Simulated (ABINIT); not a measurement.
PdPt:

```
Pt Pd
1.0
     1.38340    0.79871    4.56037
    -1.38340    0.79871    4.56037
     0.00000   -1.59741    4.56037
Pt Pd
1 1
Cartesian
  0.0000 0.0000 6.8406
  0.0000 0.0000 0.0000
```

The cell comes from a database or a generator and needn't be the stable form of this composition.

* Program: ABINIT 10.8.3 (patched build)
* Task: relaxation of cell and atoms
* Functional: PBE
* Potentials or basis: JTH PAW PBE v2.0
* Cutoff: 599 eV
* k mesh: 7 × 7 × 7
* Occupations: fermi-dirac, width 0.05 eV
* Spin: no spin polarisation

At the start: pressure 4.6 GPa; volume 15.12 Å³/atom.

**Question.** How do energy, volume and symmetry change on relaxing?

**Answer.** Over 4 steps the energy falls by 4.3 meV/atom and the volume is 15.43 Å³/atom (+2.1 %); space group R-3m (No. 166, to 0.05 Å).

Step by step:
| step | energy change (eV) | largest force (eV/Å) | pressure (GPa) | volume (Å³) |
| --- | --- | --- | --- | --- |
| 1 | 0.0000 | 0.0000 | 4.59 | 30.23 |
| 2 | -0.0061 | 0.0000 | 2.45 | 30.52 |
| 3 | -0.0088 | 0.0000 | 0.08 | 30.85 |
| 4 | -0.0087 | 0.0000 | -0.01 | 30.86 |

Final structure:
```
Pt Pd
1.0
     1.39244    0.80393    4.59492
    -1.39244    0.80393    4.59492
     0.00000   -1.60785    4.59492
Pt Pd
1 1
Direct
  0.50000 0.50000 0.50000
  0.00000 0.00000 0.00000
```

Caveat: the k mesh is coarse (spacing up to 0.38 Å⁻¹), so the values aren't converged; the log and the count of SCF iterations are those of the last ABINIT call alone.

Run time: the PBE cell relaxation behind this (2 atoms in its input) needed 11 min of wall time on one thread of Arm Neoverse V1. The host was shared, so the time is rough.
